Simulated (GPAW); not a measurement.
# FeSi2 (Linzhiite) (P4/mmm) in GPAW: convergence with plane-wave cutoff (eV)

Aim: find how far plane-wave cutoff (eV) must go before the results for FeSi2 (Linzhiite) settle, at PBE. This setting moves, with any that are tied to it; all else stays.

All numbers are computed with GPAW 26.7.0; they aren't measurements. Logs are shortened: lines on timing, memory, paths and dates and some standing lists are left out, and cuts for length are marked. The log counts tension as positive stress, the text compression.

**1. The crystal as given**

The structure is tetragonal, space group P4/mmm (No. 123). Conventional cell: a = 2.684 Å, b = 2.684 Å, c = 5.128 Å, α = 90.00°, β = 90.00°, γ = 90.00°. Fe (site symmetry 4/mmm) has 8 Si at 2.35 Å and 4 Fe at 2.68 Å as nearest neighbours. Si (site symmetry 4mm) is surrounded by 4 Fe at 2.35 Å and 5 Si at 2.36 to 2.68 Å.

**2. With plane-wave cutoff (eV) 240**

Contents of run.py:

```python
import numpy as np
from ase.dft.bandgap import bandgap
from ase.io import read, write
from ase.units import GPa
from gpaw import GPAW, PW
from gpaw.hyperfine import hyperfine_parameters

atoms = read('FeSi2.cif')
atoms.set_initial_magnetic_moments([3.0, 0.0, 0.0])

calc = GPAW(mode=PW(240),
            xc='PBE',
            kpts={'size': (10, 10, 5), 'gamma': True},
            occupations={'name': 'fermi-dirac', 'width': 0.05},
            nbands=19,
            convergence={'density': 1e-05, 'energy': 1e-05},
            maxiter=150,
            txt='gpaw.txt')
atoms.calc = calc
energy = atoms.get_potential_energy()
forces = atoms.get_forces()
stress = atoms.get_stress()
calc.write('gs.gpw')
write('result.traj', atoms)
print(f'Energy: {energy:.6f} eV')
print('Forces (eV/A):')
print(forces.round(4))
print('Stress (GPa):', (stress / GPa).round(3))
print('Moments:', calc.get_magnetic_moments().round(3))
print('Fermi level:', round(calc.get_fermi_level(), 4), 'eV')
print(f'Gap: {bandgap(calc)[0]:.4f} eV, direct: {bandgap(calc, direct=True)[0]:.4f} eV')

mu_N = 3.15245125e-8  # eV/T
for core in (False, True):
    try:
        A = hyperfine_parameters(calc, exclude_core=not core)
    except AssertionError:
        print('The core levels were not found')
        break
    for a, A_vv in zip(atoms, A):
        iso = np.trace(A_vv) / 3
        dip = np.linalg.eigvalsh(A_vv - iso * np.eye(3))
        print('with core' if core else 'valence', a.symbol, f'contact field {iso / (2 * mu_N):.3f} T, dipolar',
              *(dip / (2 * mu_N)).round(3), 'T')
```

Contents of FeSi2.cif:

```cif
data_FeSi2
_cell_length_a 2.68400000
_cell_length_b 2.68400000
_cell_length_c 5.12800000
_cell_angle_alpha 90.00000000
_cell_angle_beta 90.00000000
_cell_angle_gamma 90.00000000
_space_group_name_H-M_alt 'P1'
_space_group_name_Hall 'P 1'
_space_group_IT_number 1
loop_
_space_group_symop_operation_xyz
'x,y,z'
loop_
_atom_site_label
_atom_site_type_symbol
_atom_site_symmetry_multiplicity
_atom_site_Wyckoff_symbol
_atom_site_fract_x
_atom_site_fract_y
_atom_site_fract_z
_atom_site_occupancy
Fe1 Fe 1 a 0.0000000000 0.0000000000 0.0000000000 1
Si1 Si 1 a 0.5000000000 0.5000000000 0.7300000000 1
Si2 Si 1 a 0.5000000000 0.5000000000 0.2700000000 1
```

Potentials or basis: GPAW PAW data sets (gpaw-data 1.2.1), pw.

Command:

```sh
OMP_NUM_THREADS=1 python run.py
```

Run time: 24 s. Hardware: 1 thread of Arm Neoverse V2, shared host; peak memory 0.14 GiB.

What came out:

```yaml
Free_energy: -20.4730 eV
Pressure: -1.5 GPa
Largest_force: 0.609 eV/Å
Band_gap_on_the_k_mesh: none (metal or under the smearing width)
Net_moment: 0.08 μB per cell
Site_moments: Fe +0.09; Si -0.00 μB
```

**3. With plane-wave cutoff (eV) 300**

Edit run.py of step 2 so:

```diff
@@ -10,3 +10,3 @@
 
-calc = GPAW(mode=PW(240),
+calc = GPAW(mode=PW(300),
             xc='PBE',
```

FeSi2.cif is that of step 2.

Potentials or basis: GPAW PAW data sets (gpaw-data 1.2.1), pw.

Command:

```sh
OMP_NUM_THREADS=1 python run.py
```

It took 32 s on 1 thread of Arm Neoverse V2, shared host; peak memory 0.15 GiB.

Results:

```
Free energy            : -20.6387 eV
Pressure               : 5.6 GPa
Largest force          : 0.602 eV/Å
Band gap on the k mesh : none (metal or under the smearing width)
Net moment             : 0.08 μB per cell
Site moments           : Fe +0.08; Si -0.00 μB
```

**4. With plane-wave cutoff (eV) 370**

Edit run.py of step 3 so:

```diff
@@ -10,3 +10,3 @@
 
-calc = GPAW(mode=PW(300),
+calc = GPAW(mode=PW(370),
             xc='PBE',
```

FeSi2.cif is that of step 3.

Command:

```sh
OMP_NUM_THREADS=1 python run.py
```

Run time: 35 s. Hardware: 1 thread of Arm Neoverse V2, shared host; peak memory 0.16 GiB.

What came out:

* Free energy: -20.7131 eV
* Pressure: 4.0 GPa
* Largest force: 0.598 eV/Å
* Band gap on the k mesh: none (metal or under the smearing width)
* Net moment: 0.08 μB per cell
* Site moments: Fe +0.09; Si -0.00 μB

**5. With plane-wave cutoff (eV) 450**

Edit run.py of step 4 so:

```diff
@@ -10,3 +10,3 @@
 
-calc = GPAW(mode=PW(370),
+calc = GPAW(mode=PW(450),
             xc='PBE',
```

FeSi2.cif is that of step 4.

Command:

```sh
OMP_NUM_THREADS=1 python run.py
```

It took 49 s on 1 thread of Arm Neoverse V2, shared host; peak memory 0.18 GiB.

The run converged. Its results:

```
Free energy            : -20.8385 eV
Pressure               : 4.5 GPa
Largest force          : 0.606 eV/Å
Band gap on the k mesh : none (metal or under the smearing width)
Net moment             : 0.08 μB per cell
Site moments           : Fe +0.09; Si -0.00 μB
```

**6. With plane-wave cutoff (eV) 530**

Edit run.py of step 5 so:

```diff
@@ -10,3 +10,3 @@
 
-calc = GPAW(mode=PW(450),
+calc = GPAW(mode=PW(530),
             xc='PBE',
```

FeSi2.cif is that of step 5.

Potentials or basis: GPAW PAW data sets (gpaw-data 1.2.1), pw.

Command:

```sh
OMP_NUM_THREADS=1 python run.py
```

Run time: 55 s. Hardware: 1 thread of Arm Neoverse V2, shared host; peak memory 0.19 GiB.

It converged, with:

| Item | Value |
| --- | --- |
| Free energy | -20.8800 eV |
| Pressure | 5.6 GPa |
| Largest force | 0.604 eV/Å |
| Band gap on the k mesh | none (metal or under the smearing width) |
| Net moment | 0.08 μB per cell |
| Site moments | Fe +0.09; Si -0.00 μB |

**7. With plane-wave cutoff (eV) 600**

Edit run.py of step 6 so:

```diff
@@ -10,3 +10,3 @@
 
-calc = GPAW(mode=PW(530),
+calc = GPAW(mode=PW(600),
             xc='PBE',
```

FeSi2.cif is that of step 6.

Command:

```sh
OMP_NUM_THREADS=1 python run.py
```

Wall time 61 s (1 thread of Arm Neoverse V2, shared host); peak memory 0.21 GiB.

Results (log left out):

```yaml
Free_energy: -20.8841 eV
Pressure: 5.8 GPa
Largest_force: 0.602 eV/Å
Band_gap_on_the_k_mesh: none (metal or under the smearing width)
Net_moment: 0.08 μB per cell
Site_moments: Fe +0.09; Si -0.00 μB
```

**8. With plane-wave cutoff (eV) 720**

Edit run.py of step 7 so:

```diff
@@ -10,3 +10,3 @@
 
-calc = GPAW(mode=PW(600),
+calc = GPAW(mode=PW(720),
             xc='PBE',
```

FeSi2.cif is that of step 7.

Potentials or basis: GPAW PAW data sets (gpaw-data 1.2.1), pw.

Command:

```sh
OMP_NUM_THREADS=1 python run.py
```

gpaw.txt:

```text
__  _  _
 | _ |_)|_||  |
 |__||  | ||/\| - 26.7.0

Input parameters:
  mode=PW(ecut=720.0),
  convergence={'density': 1e-05, 'energy': 1e-05},
  kpts=MonkhorstPack(size=(10, 10, 5), gamma=True),
  maxiter=150,
  nbands=19,
  occupations=Occupations(name='fermi-dirac', width=0.05),
  xc=XC(name='PBE')

Diagonalizing LCAO Hamiltonian
Converting LCAO to pw mode
   .------.
  /|      |
 * |      |
 | | Si   |
 | |      |
 | | Si   |
 | .------.
 |/      /
 Fe-----*

Atoms  # Å, Bohr magnetons
|   | symbol |        x |        y |        z |    initial magnetic moments |
|---|--------|----------|----------|----------|-----------------------------|
| 0 |     Fe | 0.000000 | 0.000000 | 0.000000 | ( 0.0000,  0.0000,  3.0000) |
| 1 |     Si | 1.342000 | 1.342000 | 3.743440 | ( 0.0000,  0.0000,  0.0000) |
| 2 |     Si | 1.342000 | 1.342000 | 1.384560 | ( 0.0000,  0.0000,  0.0000) |

Unit cell  # Å
| periodic |        x |        y |        z |  lengths |    angles |
|----------|----------|----------|----------|----------|-----------|
|      yes | 2.684000 | 0.000000 | 0.000000 | 2.684000 | 90.000000 |
|      yes | 0.000000 | 2.684000 | 0.000000 | 2.684000 | 90.000000 |
|      yes | 0.000000 | 0.000000 | 5.128000 | 5.128000 | 90.000000 |

Number of symmetries: 16
Symmetry operations  # r_c * U_cc + t_c -> r_c
|    | kind |            matrix            |
|----|------|------------------------------|
|  0 |  E   |  1, 0, 0,  0, 1, 0,  0, 0, 1 |
|  1 |  σ   |  1, 0, 0,  0, 1, 0,  0, 0,-1 |
|  2 |  σ   |  1, 0, 0,  0,-1, 0,  0, 0, 1 |
|  3 |  C2  |  1, 0, 0,  0,-1, 0,  0, 0,-1 |
|  4 |  σ   |  0, 1, 0,  1, 0, 0,  0, 0, 1 |
|  5 |  C2  |  0, 1, 0,  1, 0, 0,  0, 0,-1 |
|  6 |  C4  |  0, 1, 0, -1, 0, 0,  0, 0, 1 |
|  7 |  S4  |  0, 1, 0, -1, 0, 0,  0, 0,-1 |
|  8 |  C4  |  0,-1, 0,  1, 0, 0,  0, 0, 1 |
|  9 |  S4  |  0,-1, 0,  1, 0, 0,  0, 0,-1 |
| 10 |  σ   |  0,-1, 0, -1, 0, 0,  0, 0, 1 |
| 11 |  C2  |  0,-1, 0, -1, 0, 0,  0, 0,-1 |
| 12 |  σ   | -1, 0, 0,  0, 1, 0,  0, 0, 1 |
| 13 |  C2  | -1, 0, 0,  0, 1, 0,  0, 0,-1 |
| 14 |  C2  | -1, 0, 0,  0,-1, 0,  0, 0, 1 |
| 15 |  i   | -1, 0, 0,  0,-1, 0,  0, 0,-1 |

BZ-sampling:
  Number of BZ points: 500
  Number of IBZ points: 63

  Monkhorst-Pack size: [10, 10, 5]
  Monkhorst-Pack shift: [0.05, 0.05, 0.0]

K-points  # in reciprocal-cell coordinates
|     |                                coordinates |     weight |
|-----|--------------------------------------------|------------|
|   0 | (  0.00000000,   0.00000000,   0.00000000) | 0.00200000 |
|   1 | (  0.00000000,   0.00000000,   0.20000000) | 0.00400000 |
|   2 | (  0.00000000,   0.00000000,   0.40000000) | 0.00400000 |
|   3 | (  0.10000000,   0.00000000,   0.00000000) | 0.00800000 |
|   4 | (  0.10000000,   0.00000000,   0.20000000) | 0.01600000 |
|   5 | (  0.10000000,   0.00000000,   0.40000000) | 0.01600000 |
|   6 | (  0.10000000,   0.10000000,   0.00000000) | 0.00800000 |
|   7 | (  0.10000000,   0.10000000,   0.20000000) | 0.01600000 |
|   8 | (  0.10000000,   0.10000000,   0.40000000) | 0.01600000 |
|   9 | (  0.20000000,   0.00000000,   0.00000000) | 0.00800000 |
| ... |                                            |            |
|  62 | (  0.50000000,   0.50000000,   0.40000000) | 0.00400000 |

Plane wave coefficients: 1660
Cutoff: 720.0 eV

Spin-components: 2 (collinear spins)
Bands:           19
Projectors:      16
Spin-degeneracy: 1
Datatype:        complex128

Parallelization:
  kpt:    1
  domain: 1
  band:   1

Density:
  Valence electrons: 16.0
  Components: 2
  Grid points: [18 18 32]
  Charge: 0.0  # |e|

Potential:
  Grid points: [18 18 32]

species:
  Fe:
    name:    Iron
    Z:       26.0
    valence: 8
    core:    18
    charge:  0.0  # [|e|]
    compensation charges:
      type: gauss
      rc: 0.33  # [Å]
      lmax: 2
    cutoffs:
      filter: 2.06  # [Å]
      core: 2.67  # [Å]
    projectors
    | kind |    occ | energy [eV] | rcut [Å] |
    |------|--------|-------------|----------|
    |   4s |  2.000 |      -5.291 |    1.164 |
    |   4p |  0.000 |      -1.326 |    1.058 |
    |   3d |  6.000 |      -7.505 |    1.058 |
    |    s |        |      21.920 |    1.164 |
    |    p |        |      25.885 |    1.058 |
    |    d |        |      19.706 |    1.058 |

    Using partial waves for Fe as LCAO basis

  Si:
    name:    Silicon
    Z:       14.0
    valence: 4
    core:    10
    charge:  0.0  # [|e|]
    compensation charges:
      type: gauss
      rc: 0.33  # [Å]
      lmax: 2
    cutoffs:
      filter: 1.86  # [Å]
      core: 2.06  # [Å]
    projectors
    | kind |    occ | energy [eV] | rcut [Å] |
    |------|--------|-------------|----------|
    |   3s |  2.000 |     -10.812 |    1.058 |
    |   3p |  2.000 |      -4.081 |    1.058 |
    |    s |        |      16.399 |    1.058 |
    |    p |        |      23.130 |    1.058 |
    |    d |        |       0.000 |    1.058 |

    Using partial waves for Si as LCAO basis

Reference energy: -50392.143100  # eV

eigensolver:
  PPCG
  Converge bands: occupied
  niter=2

density mixing:
  MSR1-Mixer
  Pratt-step length: 0.05
  Maximum mixing coefficient: 0.75
  Old densities: 10
  SVD Regularization: 0.005
  Good broyden scale: 1.0
  Trust region scale: 1.0
  Backstep threshold: 4.0
  History deletion threshold: 6.0
  Fourier metric: weight=20.0, sigma=0.015

occupation numbers:
  Fermi-Dirac:
    width: 0.0500  # eV

poisson solver:
  ecut: 5760.0  # eV

xc functional:
  name: PBE with 2 nearest neighbor stencil

convergence criteria:
- Maximum integral of absolute [dens]ity change: 1e-05 electrons / valence electron
- Maximum [total energy] change in last 3 cyles: 1e-05 eV / valence electron
- Maximum integral of absolute [eigenst]ate change: 4e-08 eV^2 / valence electron
maximum number of iterations: 150

SCF iterations
|iter     | |      energy | eigst |  dens |  magmom |
|---------|-|-------------|-------|-------|---------|
|iter:   1| |  -20.844149 | +0.63 |       |  +3.0068|
|iter:   2| |  -20.393650 | -1.53 | -0.59 |  +2.9095|
|iter:   3| |  -20.278747 | -2.22 | -0.68 |  +2.4060|
|iter:   4| |  -20.569194 | -2.27 | -0.87 |  +1.5313|
|iter:   5| |  -20.811490 | -2.24 | -1.12 |  +0.5127|
|iter:   6| |  -20.877317 | -2.57 | -1.27 |  -0.1214|
|iter:   7| |  -20.887357 | -3.30 | -1.52 |  +0.1859|
|iter:   8| |  -20.891854 | -3.77 | -1.95 |  +0.1211|
|iter:   9| |  -20.892391 | -4.64 | -2.38 |  +0.1331|
|iter:  10| |  -20.892480 | -4.83 | -2.76 |  +0.1239|
|iter:  11| |  -20.892397c| -5.05 | -3.17 |  +0.1095|
|iter:  12| |  -20.892289 | -5.44 | -3.45 |  +0.0967|
|iter:  13| |  -20.892233 | -6.20 | -3.74 |  +0.0904|
|iter:  14| |  -20.892218c| -7.21 | -4.09 |  +0.0885|
|iter:  15| |  -20.892199c| -7.19 | -4.35 |  +0.0865|
|iter:  16| |  -20.892179c| -7.21 | -4.65 |  +0.0845|
|iter:  17| |  -20.892171c| -8.00c| -5.12c|  +0.0837|

Converged in 17 steps
Energy contributions relative to reference atoms: (reference = -50392.143100)

Energy contributions:
  Kinetic:          22.758103
  Coulomb:         -16.539579
  Zero:              0.086729
  External:          0.000000
  Xc:              -27.192822
  Entropy:          -0.009204
  Spinorbit:         0.000000
  ----------------------------
  Free energy:     -20.896773
  Extrapolated:    -20.892171

dipole moment: (-6.536756, -6.536756, -12.489004)  # |e|*Ang

Total magnetic moment: (0.000000, 0.000000, 0.083742)

Local magnetic moments
|        x |        y |         z |
|----------|----------|-----------|
| 0.000000 | 0.000000 |  0.090078 |  # Fe   0
| 0.000000 | 0.000000 | -0.002050 |  # Si   1
| 0.000000 | 0.000000 | -0.002050 |  # Si   2

Fermi level: 10.797
Eigenvalues  # (at kpt = [0.000, 0.000, 0.000])
| band index |      eig [eV] | occ [0-1] |      eig [eV] | occ [0-1] |
|------------|---------------|-----------|---------------|-----------|
|          0 |        -3.228 |     1.000 |        -3.229 |     1.000 |
|          1 |         1.509 |     1.000 |         1.503 |     1.000 |
|          2 |         2.778 |     1.000 |         2.788 |     1.000 |
|          3 |         7.128 |     1.000 |         7.272 |     1.000 |
|          4 |         9.095 |     1.000 |         9.172 |     1.000 |
|          5 |         9.249 |     1.000 |         9.300 |     1.000 |
|          6 |         9.249 |     1.000 |         9.300 |     1.000 |
|          7 |        10.102 |     1.000 |        10.148 |     1.000 |
|          8 |        15.342 |     0.000 |        15.339 |     0.000 |
|          9 |        15.342 |     0.000 |        15.339 |     0.000 |
|         10 |        17.230 |     0.000 |        17.228 |     0.000 |
|         11 |        17.933 |     0.000 |        17.970 |     0.000 |
|         12 |        18.769 |     0.000 |        18.787 |     0.000 |
|         13 |        18.892 |     0.000 |        18.887 |     0.000 |
|         14 |        20.373 |     0.000 |        20.378 |     0.000 |
|         15 |        20.373 |     0.000 |        20.378 |     0.000 |
|        ... |               |           |               |           |
|         18 |        24.820 |     0.000 |        24.827 |     0.000 |

No gap
No difference between direct/indirect transitions

Forces  # eV/Ang
|        x |       y |        z |
|----------|---------|----------|
| -0.00000 | 0.00000 |  0.00000 |  # Fe   0
|  0.00000 | 0.00000 | -0.60316 |  # Si   1
|  0.00000 | 0.00000 |  0.60316 |  # Si   2

Stress tensor  # eV/Ang^3
|         x |         y |         z |
|-----------|-----------|-----------|
| -0.039672 |  0.000000 |  0.000000 |
|  0.000000 | -0.039672 |  0.000000 |
|  0.000000 |  0.000000 | -0.024591 |

# Writing to gs.gpw (mode='')
```

stdout:

```text
Energy: -20.892171 eV
Forces (eV/A):
[[-0.      0.      0.    ]
 [ 0.      0.     -0.6032]
 [ 0.      0.      0.6032]]
Stress (GPa): [-6.356 -6.356 -3.94   0.     0.     0.   ]
Moments: [ 0.09  -0.002 -0.002]
Fermi level: 10.7971 eV
Gap: 0.0000 eV, direct: 0.0000 eV
valence Fe contact field -0.056 T, dipolar -0.82 0.41 0.41 T
valence Si contact field -0.297 T, dipolar -0.022 0.011 0.011 T
valence Si contact field -0.297 T, dipolar -0.022 0.011 0.011 T
with core Fe contact field -1.066 T, dipolar -0.82 0.41 0.41 T
with core Si contact field -0.297 T, dipolar -0.022 0.011 0.011 T
with core Si contact field -0.297 T, dipolar -0.022 0.011 0.011 T
```

Wall time 89 s (1 thread of Arm Neoverse V2, shared host); peak memory 0.24 GiB.

Results:

```
Free energy            : -20.8968 eV
Pressure               : 5.6 GPa
Largest force          : 0.603 eV/Å
Band gap on the k mesh : none (metal or under the smearing width)
Net moment             : 0.08 μB per cell
Site moments           : Fe +0.09; Si -0.00 μB
```

**9. The series at a glance**

| plane-wave cutoff (eV) | energy less the tightest run, at zero smearing (meV/atom) | pressure (GPa) | largest force (eV/Å) | largest site moment (μB) | SCF cycles | CPU time (s) | peak memory (GiB) |
| --- | --- | --- | --- | --- | --- | --- | --- |
| 240 | 141.26 | -1.49 | 0.609 | 0.09 | 17 | 24 | 0.14 |
| 300 | 86.06 | 5.58 | 0.602 | 0.08 | 17 | 32 | 0.15 |
| 370 | 61.24 | 3.96 | 0.598 | 0.09 | 18 | 35 | 0.16 |
| 450 | 19.41 | 4.50 | 0.606 | 0.09 | 18 | 49 | 0.18 |
| 530 | 5.58 | 5.63 | 0.604 | 0.09 | 17 | 55 | 0.19 |
| 600 | 4.21 | 5.76 | 0.602 | 0.09 | 17 | 61 | 0.21 |
| 720 | 0.00 | 5.55 | 0.603 | 0.09 | 17 | 89 | 0.24 |

Against the tightest run, the largest force stays within 0.005 eV/Å from 450 on; the largest site moment stays within 0.02 μB from 240 on. Not settled before the last step: the energy (to 1 meV/atom), the pressure (to 0.1 GPa). The tightest run that finished is the yardstick and may itself not be fully converged.

Caveats: the dipolar part lacks the spin inside other atoms' spheres.
